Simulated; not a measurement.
# LiBr: the effect of functional

LiBr:

```
Br Li
1.0
     0.00000    2.73219    2.73219
     2.73219    0.00000    2.73219
     2.73219    2.73219    0.00000
Br Li
1 1
Direct
  0.50000 0.50000 0.50000
  0.00000 0.00000 0.00000
```

The cell isn't the ideal one: volume scaled by 0.98.

Alike in all runs:

| Item | Value |
| --- | --- |
| Program | unnamed code |
| Task | single point |
| Potentials or basis | built-in PAW |
| k mesh | 8 × 8 × 8 |
| Occupations | fermi-dirac, width 0.05 eV |
| Spin | no spin polarisation |

```tsv
functional	cutoff	gap on the mesh (eV)	pressure (GPa)
LDA	420 eV (not typed: the program's choice for these potentials)	?	?
PBEsol	420 eV (not typed: the program's choice for these potentials)	4.85	-0.8
r2SCAN	500 eV (not typed: the program's choice for these potentials)	5.92	0.2
```

What does the run with functional LDA give?

gap on the mesh 4.73 eV; pressure -2.4 GPa.

Caveats: the PAW data sets come from PBE, with cores solved anew for the run's functional, which leaves a small shift of forces and pressure.

Runs at the PBE level aren't shown here.

Wall times with 2 atoms in the input: LDA single point, 0.44 s; PBEsol single point, 0.48 s; r2SCAN single point, 1.2 s. They ran on 2 threads of Arm Neoverse V2. Each time covers all that its run computed. The hosts were shared with other jobs. The program was a development build.
